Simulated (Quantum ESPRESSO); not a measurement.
# HfPbO3 (Pm-3m) in Quantum ESPRESSO: further runs

The runs below take HfPbO3 through phonons, with PBEsol, PBE, LDA.

Everything below comes from runs of Quantum ESPRESSO 7.5. Logs are shortened: lines on timing, memory, paths and dates and some standing lists are left out, and cuts for length are marked.

**1. The structure**

It takes space group Pm-3m (No. 221, cubic). Conventional cell: a = 4.155 Å, b = 4.155 Å, c = 4.155 Å, α = 90.00°, β = 90.00°, γ = 90.00°. Pb (site symmetry m-3m) is surrounded by 12 O at 2.94 Å. Hf (site symmetry m-3m) is surrounded by 6 O at 2.08 Å. O (site symmetry 4/mmm) is surrounded by 2 Hf at 2.08 Å.

The cell comes from a database or a generator and needn't be the stable form of this composition.

**2. Phonons, PBEsol**

Contents of pw.in:

```
&CONTROL
  calculation = 'scf'
  prefix = 'pwscf'
  outdir = './tmp'
  pseudo_dir = './pseudo'
  tprnfor = .true.
  tstress = .true.
  disk_io = 'low'
/
&SYSTEM
  ibrav = 0
  nat = 5
  ntyp = 3
  ecutwfc = 45
  ecutrho = 360
  nbnd = 31
  occupations = 'smearing'
  smearing = 'fd'
  degauss = 0.00367493
/
&ELECTRONS
  conv_thr = 1d-09
  electron_maxstep = 120
  mixing_beta = 0.5
/
ATOMIC_SPECIES
Pb   207.2000 pb_pbesol_v1.uspp.F.UPF
Hf   178.4900 hf_pbesol_v1.uspp.F.UPF
O     15.9990 o_pbesol_v1.2.uspp.F.UPF
CELL_PARAMETERS angstrom
   4.1554810000    0.0000000000    0.0000000000
   0.0000000000    4.1554810000    0.0000000000
   0.0000000000    0.0000000000    4.1554810000
ATOMIC_POSITIONS crystal
Pb     0.0000000000    0.0000000000    0.0000000000
Hf     0.5000000000    0.5000000000    0.5000000000
O      0.5000000000    0.5000000000    0.0000000000
O      0.5000000000    0.0000000000    0.5000000000
O      0.0000000000    0.5000000000    0.5000000000
K_POINTS automatic
4 4 4 1 1 1
```

Contents of relax.in:

```
&CONTROL
  calculation = 'vc-relax'
  prefix = 'pwscf'
  outdir = './tmp'
  pseudo_dir = './pseudo'
  tprnfor = .true.
  tstress = .true.
  disk_io = 'low'
  nstep = 40
  forc_conv_thr = 0.0001
  etot_conv_thr = 1d-06
/
&SYSTEM
  ibrav = 0
  nat = 5
  ntyp = 3
  ecutwfc = 45
  ecutrho = 360
  nbnd = 31
  occupations = 'smearing'
  smearing = 'fd'
  degauss = 0.00367493
/
&ELECTRONS
  conv_thr = 1d-09
  electron_maxstep = 120
  mixing_beta = 0.5
/
&IONS
  ion_dynamics = 'bfgs'
/
&CELL
  cell_dynamics = 'bfgs'
  press = 0
  press_conv_thr = 0.2
/
ATOMIC_SPECIES
Pb   207.2000 pb_pbesol_v1.uspp.F.UPF
Hf   178.4900 hf_pbesol_v1.uspp.F.UPF
O     15.9990 o_pbesol_v1.2.uspp.F.UPF
CELL_PARAMETERS angstrom
   4.1554810000    0.0000000000    0.0000000000
   0.0000000000    4.1554810000    0.0000000000
   0.0000000000    0.0000000000    4.1554810000
ATOMIC_POSITIONS crystal
Pb     0.0000000000    0.0000000000    0.0000000000
Hf     0.5000000000    0.5000000000    0.5000000000
O      0.5000000000    0.5000000000    0.0000000000
O      0.5000000000    0.0000000000    0.5000000000
O      0.0000000000    0.5000000000    0.5000000000
K_POINTS automatic
4 4 4 1 1 1
```

Contents of scf2.in:

```
&CONTROL
  calculation = 'scf'
  prefix = 'pwscf'
  outdir = './tmp'
  pseudo_dir = './pseudo'
  tprnfor = .true.
  tstress = .true.
  disk_io = 'low'
/
&SYSTEM
  ibrav = 0
  nat = 5
  ntyp = 3
  ecutwfc = 45
  ecutrho = 360
  nbnd = 31
  occupations = 'fixed'
/
&ELECTRONS
  conv_thr = 1d-13
  electron_maxstep = 120
  mixing_beta = 0.5
  startingpot = 'file'
  startingwfc = 'file'
/
ATOMIC_SPECIES
Pb   207.2000 pb_pbesol_v1.uspp.F.UPF
Hf   178.4900 hf_pbesol_v1.uspp.F.UPF
O     15.9990 o_pbesol_v1.2.uspp.F.UPF
CELL_PARAMETERS angstrom
   4.1115127715    0.0000000000    0.0000000000
   0.0000000000    4.1115127715    0.0000000000
   0.0000000000    0.0000000000    4.1115127715
ATOMIC_POSITIONS crystal
Pb     0.0000000000    0.0000000000    0.0000000000
Hf     0.5000000000    0.5000000000    0.5000000000
O      0.5000000000    0.5000000000    0.0000000000
O      0.5000000000    0.0000000000    0.5000000000
O      0.0000000000    0.5000000000    0.5000000000
K_POINTS automatic
4 4 4 1 1 1
```

Contents of ph.in:

```
phonons of HfPbO3
&INPUTPH
  prefix = 'pwscf'
  outdir = './tmp'
  tr2_ph = 1d-18
  fildyn = 'dyn'
  niter_ph = 90
  alpha_mix(1) = 0.7
  epsil = .true.
/
0.0000000000 0.0000000000 0.0000000000
```

Contents of dynmat.in:

```
&INPUT
  fildyn = 'dyn'
  asr = 'crystal'
  lperm = .true.
  filout = 'dynmat.disp'
  fileig = 'dynmat.eig'
/
```

Contents of dynmat_lo.in:

```
&INPUT
  fildyn = 'dyn'
  asr = 'crystal'
  filout = 'dynmat_lo.disp'
  fileig = 'dynmat_lo.eig'
  q(1) = 0
  q(2) = 0
  q(3) = 1
/
```

Potentials or basis: GBRV 1.5 PBEsol.

Command:

```
OMP_NUM_THREADS=1 pw.x -in pw.in > pw.out
OMP_NUM_THREADS=1 pw.x -in relax.in > relax.out
OMP_NUM_THREADS=1 pw.x -in scf2.in > scf2.out
OMP_NUM_THREADS=1 ph.x -in ph.in > ph.out
OMP_NUM_THREADS=1 dynmat.x -in dynmat.in > dynmat.out
OMP_NUM_THREADS=1 dynmat.x -in dynmat_lo.in > dynmat_lo.out
```

pw.out:

```text
This program is part of the open-source Quantum ESPRESSO suite
     for quantum simulation of materials; please cite
[... 9 lines left out ...]
     --------------------
     sticks:   dense  smooth     PW     G-vecs:    dense   smooth      PW
     Sum        1765     885    253                55803    19837    3071

     Using Slab Decomposition

     bravais-lattice index     =            0
     lattice parameter (alat)  =       7.8527  a.u.
     unit-cell volume          =     484.2398 (a.u.)^3
     number of atoms/cell      =            5
     number of atomic types    =            3
     number of electrons       =        44.00
     number of Kohn-Sham states=           31
     kinetic-energy cutoff     =      45.0000  Ry
     charge density cutoff     =     360.0000  Ry
     scf convergence threshold =      1.0E-09
     mixing beta               =       0.5000
     number of iterations used =            8  plain     mixing
     Exchange-correlation= SLA  PW   PSX  PSC
                           (   1   4  10   8   0   0   0)

     celldm(1)=   7.852721  celldm(2)=   0.000000  celldm(3)=   0.000000
     celldm(4)=   0.000000  celldm(5)=   0.000000  celldm(6)=   0.000000

     crystal axes: (cart. coord. in units of alat)
               a(1) = (   1.000000   0.000000   0.000000 )
               a(2) = (   0.000000   1.000000   0.000000 )
               a(3) = (   0.000000   0.000000   1.000000 )

     reciprocal axes: (cart. coord. in units 2 pi/alat)
               b(1) = (  1.000000  0.000000  0.000000 )
               b(2) = (  0.000000  1.000000  0.000000 )
               b(3) = (  0.000000  0.000000  1.000000 )

     PseudoPot. # 1 for Pb read from file:
     pb_pbesol_v1.uspp.F.UPF
     Pseudo is Ultrasoft + core correction, Zval = 14.0
     Generated by new atomic code, or converted to UPF format
     Using radial grid of  899 points,  6 beta functions with:
                l(1) =   0
                l(2) =   0
                l(3) =   1
                l(4) =   1
                l(5) =   2
                l(6) =   2
     Q(r) pseudized with  6 coefficients,  rinner =    1.000   1.000   1.000
                                                       1.000   1.000

     PseudoPot. # 2 for Hf read from file:
     hf_pbesol_v1.uspp.F.UPF
     Pseudo is Ultrasoft + core correction, Zval = 12.0
     Generated by new atomic code, or converted to UPF format
     Using radial grid of  921 points,  8 beta functions with:
                l(1) =   0
                l(2) =   0
                l(3) =   0
                l(4) =   1
                l(5) =   1
                l(6) =   2
                l(7) =   2
                l(8) =   3
     Q(r) pseudized with  6 coefficients,  rinner =    1.200   1.200   1.200
                                                       1.200   1.200   1.200
                                                       1.200

     PseudoPot. # 3 for O  read from file:
     o_pbesol_v1.2.uspp.F.UPF
     Pseudo is Ultrasoft + core correction, Zval =  6.0
     Generated by new atomic code, or converted to UPF format
     Using radial grid of  737 points,  5 beta functions with:
                l(1) =   0
                l(2) =   0
                l(3) =   1
                l(4) =   1
                l(5) =   2
     Q(r) pseudized with  8 coefficients,  rinner =    0.900   0.900   0.900
                                                       0.900   0.900

     atomic species   valence    mass     pseudopotential
     Pb               14.00   207.20000     Pb( 1.00)
     Hf               12.00   178.49000     Hf( 1.00)
     O                 6.00    15.99900     O ( 1.00)

     48 Sym. Ops., with inversion, found

   Cartesian axes

     site n.     atom                  positions (alat units)
         1        Pb     tau(   1) = (   0.0000000   0.0000000   0.0000000  )
         2        Hf     tau(   2) = (   0.5000000   0.5000000   0.5000000  )
         3        O      tau(   3) = (   0.5000000   0.5000000   0.0000000  )
         4        O      tau(   4) = (   0.5000000   0.0000000   0.5000000  )
         5        O      tau(   5) = (   0.0000000   0.5000000   0.5000000  )

     number of k points=     4  Fermi-Dirac smearing, width (Ry)=  0.0037
                       cart. coord. in units 2pi/alat
        k(    1) = (   0.1250000   0.1250000   0.1250000), wk =   0.2500000
        k(    2) = (   0.1250000   0.1250000   0.3750000), wk =   0.7500000
        k(    3) = (   0.1250000   0.3750000   0.3750000), wk =   0.7500000
        k(    4) = (   0.3750000   0.3750000   0.3750000), wk =   0.2500000

     Dense  grid:    55803 G-vectors     FFT dimensions: (  48,  48,  48)

     Smooth grid:    19837 G-vectors     FFT dimensions: (  36,  36,  36)

     Check: negative core charge=   -0.000004

     Initial potential from superposition of free atoms

     starting charge      41.9979, renormalised to      44.0000

     negative rho (up, down):  1.331E-01 0.000E+00
     Starting wfcs are   34 randomized atomic wfcs

     Self-consistent Calculation

     iteration #  1     ecut=    45.00 Ry     beta= 0.50
     Davidson diagonalization with overlap
     ethr =  1.00E-02,  avg # of iterations =  3.5

     negative rho (up, down):  1.294E-01 0.000E+00
[... 28 lines left out ...]
     total energy              =    -419.61041398 Ry
     estimated scf accuracy    <       0.00132191 Ry

     iteration #  5     ecut=    45.00 Ry     beta= 0.50
     Davidson diagonalization with overlap
     c_bands:  1 eigenvalues not converged
     ethr =  3.00E-06,  avg # of iterations = 15.8

     negative rho (up, down):  1.339E-01 0.000E+00

     total energy              =    -419.61055955 Ry
     estimated scf accuracy    <       0.00006967 Ry
[... 37 lines left out ...]
     iteration # 10     ecut=    45.00 Ry     beta= 0.50
     Davidson diagonalization with overlap
     ethr =  5.40E-12,  avg # of iterations =  3.2

     negative rho (up, down):  1.340E-01 0.000E+00

     End of self-consistent calculation

          k = 0.1250 0.1250 0.1250 (  2454 PWs)   bands (ev):

   -50.2377 -19.0563 -19.0555 -19.0555  -7.1513  -6.5805  -6.5805  -6.0691
    -6.0691  -6.0601  -5.8956  -5.8956   2.9992   6.8329   6.8329   7.2138
     8.1477   8.1477   8.7189   8.7224   8.7224   8.7232  13.9073  14.3811
    14.3811  15.0183  15.3913  15.3913  18.7595  18.8581  18.8582
[... 17 lines left out ...]
   -50.2368 -19.1436 -19.1431 -19.1431  -6.4340  -6.3689  -6.3689  -6.0449
    -6.0449  -5.6085  -5.5331  -5.5331   2.9127   5.3876   5.3876   5.5839
     6.1010   6.1010   6.5256   9.3259   9.3259   9.4044  13.8953  15.0088
    15.0088  16.9433  16.9433  16.9697  18.7642  20.9323  20.9323

     the Fermi energy is    10.8996 ev

!    total energy              =    -419.61057630 Ry
     estimated scf accuracy    <          9.1E-11 Ry
     smearing contrib. (-TS)   =      -0.00000000 Ry
     internal energy E=F+TS    =    -419.61057630 Ry

     The total energy is F=E-TS. E is the sum of the following terms:
     one-electron contribution =     -67.16181751 Ry
     hartree contribution      =      62.40817764 Ry
     xc contribution           =    -159.98757158 Ry
     ewald contribution        =    -254.86936485 Ry

     convergence has been achieved in  10 iterations

     negative rho (up, down):  1.340E-01 0.000E+00

     Forces acting on atoms (cartesian axes, Ry/au):

     atom    1 type  1   force =     0.00000000    0.00000000    0.00000000
     atom    2 type  2   force =     0.00000000    0.00000000    0.00000000
     atom    3 type  3   force =     0.00000000    0.00000000    0.00000000
     atom    4 type  3   force =     0.00000000    0.00000000    0.00000000
     atom    5 type  3   force =     0.00000000    0.00000000    0.00000000

     Total force =     0.000000     Total SCF correction =     0.000000

     Computing stress (Cartesian axis) and pressure

     negative rho (up, down):  1.340E-01 0.000E+00
          total   stress  (Ry/bohr**3)                   (kbar)     P=      -53.41
  -0.00036308   0.00000000   0.00000000          -53.41        0.00        0.00
   0.00000000  -0.00036308   0.00000000            0.00      -53.41        0.00
   0.00000000   0.00000000  -0.00036308            0.00        0.00      -53.41

=------------------------------------------------------------------------------=
   JOB DONE.
=------------------------------------------------------------------------------=
```

Run time: 13 min. Hardware: 1 thread of Arm Neoverse V1, shared host; peak memory 0.43 GiB.

What came out:

```yaml
Free_energy: -5709.1288 eV
Relaxed_volume: 13.90 Å³/atom
Relaxed_cell: a = 4.112 Å, b = 4.112 Å, c = 4.112 Å, α = 90.00°, β = 90.00°, γ = 90.00°
Space_group_after_relaxing_to_0.05_Å: Pm-3m (No. 221)
Pressure_after_relaxing: 0.0 GPa
Electronic_dielectric_tensor_diagonal: 6.62
Born_charges_mean_of_the_diagonal: Pb +3.94; Hf +5.65; O -3.16 e
Highest_phonon_frequency_at_Γ_LO-TO_splitting_left_out: 581 cm⁻¹
Most_unstable_mode: 111i cm⁻¹
```

The path:
```
step  energy change (eV)  largest force (eV/Å)  pressure (GPa)  volume (Å³)
   1              0.0000                0.0000           -5.34        71.76
   2             -0.0379                0.0000           -0.81        69.82
   3             -0.0387                0.0000            0.05        69.48
   4             -0.0387                0.0000            0.00        69.50
```

Final structure:
```yaml
crystal:
  lattice:
    - [4.11151, 0.00000, 0.00000]
    - [0.00000, 4.11151, 0.00000]
    - [0.00000, 0.00000, 4.11151]
  atoms:
    - { symbol: Pb, position: [0.00000, 0.00000, 0.00000] }
    - { symbol: Hf, position: [0.50000, 0.50000, 0.50000] }
    - { symbol: O, position: [0.50000, 0.50000, 0.00000] }
    - { symbol: O, position: [0.50000, 0.00000, 0.50000] }
    - { symbol: O, position: [0.00000, 0.50000, 0.50000] }
```

Levels at points of the mesh, in eV from the valence-band top:
| k point | band 20 | band 21 | band 22 | band 23 | band 24 | band 25 |
| --- | --- | --- | --- | --- | --- | --- |
| (0.12, 0.12, 0.12) | -0.67 | -0.67 | -0.65 | 4.65 | 5.11 | 5.11 |

Phonon frequencies in cm⁻¹ (negative: imaginary):
```csv
q point,frequencies
"(0.000, 0.000, 0.000)",-111 -111 -111 -11 -11 -11 127 127 127 154 154 154 581 581 581
```

Electronic dielectric tensor:
```
6.62 0.00 0.00
0.00 6.62 0.00
0.00 0.00 6.62
```

Born effective charge tensors (e):
atom 1, Pb
```
3.94 0.00 0.00
0.00 3.94 0.00
0.00 0.00 3.94
```
atom 2, Hf
```
5.65 0.00 0.00
0.00 5.65 0.00
0.00 0.00 5.65
```
atom 3, O
```
-2.50  0.00  0.00
 0.00 -2.50  0.00
 0.00  0.00 -4.49
```
atom 4, O
```
-2.50  0.00  0.00
 0.00 -4.49  0.00
 0.00  0.00 -2.50
```
atom 5, O
```
-4.49  0.00  0.00
 0.00 -2.50  0.00
 0.00  0.00 -2.50
```

Optical modes at Γ, degenerate ones joined, polar ones without the macroscopic field:
| cm⁻¹ | components | symmetry | active in | IR intensity, summed ((D/Å)²/amu) |
| --- | --- | --- | --- | --- |
| 112i | 3 | T1u | IR | 60.38 |
| 127 | 3 | T2u | silent | 0.00 |
| 154 | 3 | T1u | IR | 42.25 |
| 580 | 3 | T1u | IR | 57.71 |

Zone-centre frequencies without and with the macroscopic field along z (cm⁻¹):
|  | optical modes in rising order |
| --- | --- |
| without | 112i 112i 112i 127 127 127 154 154 154 580 580 580 |
| with the field | 112i 112i 78 127 127 127 154 154 343 580 580 687 |

Caveat: the mesh is thin for the dielectric tensor, Born charges and intensities, which usually come out too large; some modes are imaginary; the Born charges break their sum rule by 0.11 e, a sign of too thin a mesh.

(Continued in part 2 of 3.)
